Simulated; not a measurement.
RbAu: relaxation of cell and atoms

Method: DFT, r2SCAN, all-electron LAPW, scalar-relativistic.

Command: `dft run input.yaml --threads 1 --pin off --max-ram 2048MiB --backend cpu --events-out ev --progress --plain --runs-dir out` The run took 35 s on 1 thread of Intel(R) Xeon(R) Platinum 8488C (Sapphire Rapids), with other jobs on the host.

```yaml
crystal:
  lattice:
    - [4.1519272369, 0.0, 0.0]
    - [0.0, 4.1519272369, 0.0]
    - [0.0, 0.0, 4.1519272369]
  atoms:
    - { symbol: Rb, position: [0.5, 0.5, 0.5] }
    - { symbol: Au, position: [0.0, 0.0, 0.0] }
kpoints:
  mp_grid: { grid: [8, 8, 8] }
scf:
  occupations: { method: fermi_dirac, width: 0.05 }
hamiltonian:
  xc: r2scan
  pseudopotentials: { kind: all_electron, lapw: { basis_error: 0.001 } }
output:
  forces: true
  stress: true
relax:
  f_tol: 0.005
  max_steps: 80
  cell: {}
```

No spin–orbit coupling, which matters for the heavy atoms here.

The cell comes from COD entry 1517938, which wasn't checked; take it as a given geometry. The listed cell was then made from it by scaling, straining or moving an atom.

Each frame lists the cell vectors (Å), then Cartesian positions (Å); symmetry keeps all forces zero. Free energies count from the first step, -598422.3250 eV.

The walk took 4 evaluations in all; steps that aren't listed are left out.

Step 1: E = 0.0 meV, P = -0.58 GPa

```
cell 4.1519 0.0000 0.0000 0.0000 4.1519 0.0000 0.0000 0.0000 4.1519
Rb    2.0760    2.0760    2.0760
Au    0.0000    0.0000    0.0000
```

Step 2: E = -3.1 meV, P = -0.37 GPa

```
cell 4.1315 0.0000 0.0000 0.0000 4.1315 0.0000 0.0000 0.0000 4.1315
Rb    2.0657    2.0657    2.0657
Au    0.0000    0.0000    0.0000
```

Q: How does the relaxation end?

A: It converges, with a = 4.094 Å, b = 4.094 Å, c = 4.094 Å, α = 90.00°, β = 90.00°, γ = 90.00° (conventional cell, space group Pm-3m). The last solve (on a basis chosen afresh for the final cell, so its energy is not quite comparable) gives E = -5.2 meV, P = 0.03 GPa:
```
cell 4.0944 0.0000 0.0000 0.0000 4.0944 0.0000 0.0000 0.0000 4.0944
Rb    2.0472    2.0472    2.0472
Au    0.0000    0.0000    0.0000
```
